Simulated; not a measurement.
# SnO2: Zr on a Sn site

Computed with a plane-wave PAW code (scalar-relativistic, PAW set soft_2): PBE, no spin polarisation, 420 eV cutoff, k-mesh 3×3×3.

The relaxed host crystal (Kohn–Sham gap 0.68 eV):

```
Sn O
1.0
     4.82719    0.00000    0.00000
     0.00000    4.82719    0.00000
     0.00000    0.00000    3.23815
Sn O
2 4
Direct
  0.50000 0.50000 0.50000
  0.00000 0.00000 0.00000
  0.19342 0.80658 0.50000
  0.80658 0.19342 0.50000
  0.30658 0.30658 0.00000
  0.69342 0.69342 0.00000
```

Supercell of 24 atoms, rows of the matrix [[-1,1,0],[-1,-1,0],[1,0,2]] times the cell vectors; Zr on a Sn site at (0.500, 0.500, 0.500) in fractions of the cell above. Atoms are relaxed at the host's cell. The cell loses 1 of its 8 Sn, so this is a heavily doped crystal.

Task: How does the lattice relax around the defect, and where do the electrons go?

Result: Distances from the Zr atom (Å), by shell of the perfect crystal:

```
shell  perfect crystal  relaxed, charge 0
  6 O             2.09               2.10
```

```tsv
charge	gap of the cell on the mesh (eV)	carriers
0	1.26	none in the bands
```

On this mesh the host's own supercell has a gap of 0.68 eV.

Formation energy of the neutral defect: -5.02 eV, taking atoms from and to the elements' standard states (no corrections for gases), so it belongs to those chemical potentials alone.

A negative value doesn't mean that the atoms enter by themselves: with the elements as reservoirs, compounds of them would form first.

Relaxed cell at charge 0:

```
SnO2 Zr_Sn charge 0
1.0
    -4.8272    4.8272    0.0000
    -4.8272   -4.8272    0.0000
     4.8272    0.0000    6.4763
Zr Sn O
1 7 16
Direct
  0.6250 0.1250 0.2500
  0.8758 0.3758 0.7516
  0.1250 0.6250 0.2500
  0.3742 0.8742 0.7484
  0.0005 0.0005 0.0010
  0.2495 0.2495 0.4990
  0.4990 0.4990 0.9979
  0.7510 0.7510 0.5021
  0.9322 0.1250 0.2500
  0.1800 0.3741 0.7482
  0.4322 0.6250 0.2500
  0.6817 0.8759 0.7518
  0.3178 0.1250 0.2500
  0.5683 0.3741 0.7482
  0.8178 0.6250 0.2500
  0.0700 0.8759 0.7518
  0.4988 0.1934 0.9975
  0.7512 0.4459 0.5025
  0.0005 0.6941 0.0010
  0.2495 0.9431 0.4990
  0.4988 0.8041 0.9975
  0.7512 0.0566 0.5025
  0.0005 0.3069 0.0010
  0.2495 0.5559 0.4990
```

Caveats: semilocal functionals make gaps too small, which shifts levels too; small supercell, so energies and levels can be off by tenths of an eV; the atoms kept the symmetry of the start, so a distorted state could lie lower.

Timing: 4 of the runs behind this (inputs of 6 to 24 atoms) took 1.8 to 9.7 s of wall time each, on 8 threads of Arm Neoverse V2. Among them: PBE single point (24 atoms), 2.5 s; PBE cell relaxation (6 atoms), 6.4 s; PBE relaxation (24 atoms), 9.7 s. Launch command: `dft run input.yaml --threads 8 --pin off --max-ram 16384MiB --backend cpu --events-out ev --progress --plain --runs-dir out`. Each time covers all that its run computed. The machines were shared, and the program was a development build.
